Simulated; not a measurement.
Crystal: MnAu.

```xyz
2
Lattice="3.2078 0.0000 0.0000 0.0000 3.2078 0.0000 0.0000 0.0000 3.2078" Properties=species:S:1:pos:R:3 pbc="T T T"
Au    0.0000    0.0000    0.0000
Mn    1.6039    1.6039    1.6039
```

The cell comes from a database or a generator and needn't be the stable form of this composition.

```yaml
Program: an electronic-structure code
Task: relaxation of cell and atoms
Functional: B3LYP
Potentials_or_basis: built-in PAW
Cutoff: "420 eV (not typed: the program's choice for these potentials)"
k_mesh: 4 × 4 × 4
Occupations: fermi-dirac, width 0.05 eV
Spin: collinear spin, ferromagnetic start
Starting_moments: "[0.0, 4.0] μB"
```

At the start: volume 16.50 Å³/atom.

Problem. Where does the relaxation end?

Solution. It ends after 7 steps and the volume is 17.78 Å³/atom (+7.8 %); space group Pm-3m (No. 221, to 0.05 Å); moment 4.53 μB per cell.

Step by step:
```csv
step,energy change (eV),largest force (eV/Å),volume (Å³)
1,0.0000,0.0000,33.01
2,-0.0238,0.0000,37.89
3,-0.0673,0.0000,35.92
4,-0.0686,0.0000,35.59
5,-0.0704,0.0000,35.59
6,-0.0704,0.0000,35.57
7,-0.0704,0.0000,35.57
```

Final structure:
```
Au Mn
1.0
     3.28858    0.00000    0.00000
     0.00000    3.28858    0.00000
     0.00000    0.00000    3.28858
Au Mn
1 1
Cartesian
  0.0000 0.0000 0.0000
  1.6443 1.6443 1.6443
```

Caveat: the k mesh is coarse (spacing up to 0.49 Å⁻¹), so the values aren't converged, least of all with exact exchange; the magnetic or orbital state may not be the lowest; the plane-wave basis is chosen anew once the cell has moved, so the energies of steps on either side of that aren't comparable; the PAW data sets come from PBE, with cores solved anew for the run's functional, which leaves a small shift of forces and pressure.

Time and hardware: the B3LYP cell relaxation behind this (2 atoms in its input) took 52 s (wall time) on one NVIDIA H100 GPU, with 2 threads of AMD EPYC 7R13 (Zen 3). The host was shared, so the time is rough. The program was a development build.
